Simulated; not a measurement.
# YBRh3: what symmetry allows forces and stress to be

```yaml
crystal:
  lattice:
    - [4.35669, 0.00000, 0.03065]
    - [0.00000, 3.94374, 0.00000]
    - [0.03065, 0.00000, 4.02015]
  atoms:
    - { symbol: Y, position: [0.00088, 0.00000, 0.00272] }
    - { symbol: B, position: [0.49875, 0.50000, 0.49118] }
    - { symbol: Rh, position: [0.00323, 0.50000, 0.50903] }
    - { symbol: Rh, position: [0.50406, 0.00000, 0.49617] }
    - { symbol: Rh, position: [0.49307, 0.50000, 0.00091] }
```

Computed with an electronic-structure code, DFT PBE, scalar-relativistic, plane waves, PAW.

Cutoff 420 eV; k points 8×8×8 on the computed 5-atom cell (Γ-centred); Gaussian smearing, width 0.10 eV; no spin polarisation.

This distorted cell has space group Pm, with 2 operations.

Problem. Without a calculation: in which directions can each atom feel a force?

Solution. A force must be left unchanged by every operation that keeps its atom in place, so it lies in the space that those operations leave fixed. Atoms that the group maps onto each other feel forces of one size.
```csv
atom,site symmetry,operations at the site,equivalent to atom,allowed force (Cartesian)
Y1,m,2,1,"in the plane normal to (0.00, 1.00, 0.00)"
B2,m,2,2,"in the plane normal to (0.00, 1.00, 0.00)"
Rh3,m,2,3,"in the plane normal to (0.00, 1.00, 0.00)"
Rh4,m,2,4,"in the plane normal to (0.00, 1.00, 0.00)"
Rh5,m,2,5,"in the plane normal to (0.00, 1.00, 0.00)"
```

That leaves 10 independent force components of 15, tied by 2 conditions that the forces sum to zero, so 8 remain. A relaxation in this cell that keeps the symmetry moves the atoms in these directions alone.

Problem. And the stress tensor?

Solution. It must be invariant under the point group, which leaves 4 independent components: yz, xy vanish.

Problem. Do the computed values obey this?

Solution. Yes. Forces (eV/Å):
```
Y1  -0.083  0.000  0.042
B2   0.157  0.000  0.584
Rh3 -0.238  0.000 -0.270
Rh4 -0.011  0.000  0.340
Rh5  0.175  0.000 -0.696
```

Stress (GPa, compression positive, xx yy zz yz xz xy): -0.45 28.75 23.14 0.00 -0.82 0.00. The program imposes the same operations on density, forces and stress, so this confirms the analysis and is no independent test of the calculation.

Run time: the PBE single point behind this (5 atoms in its input) took 57 s of wall time on one thread (processor not recorded). The program was a development build.
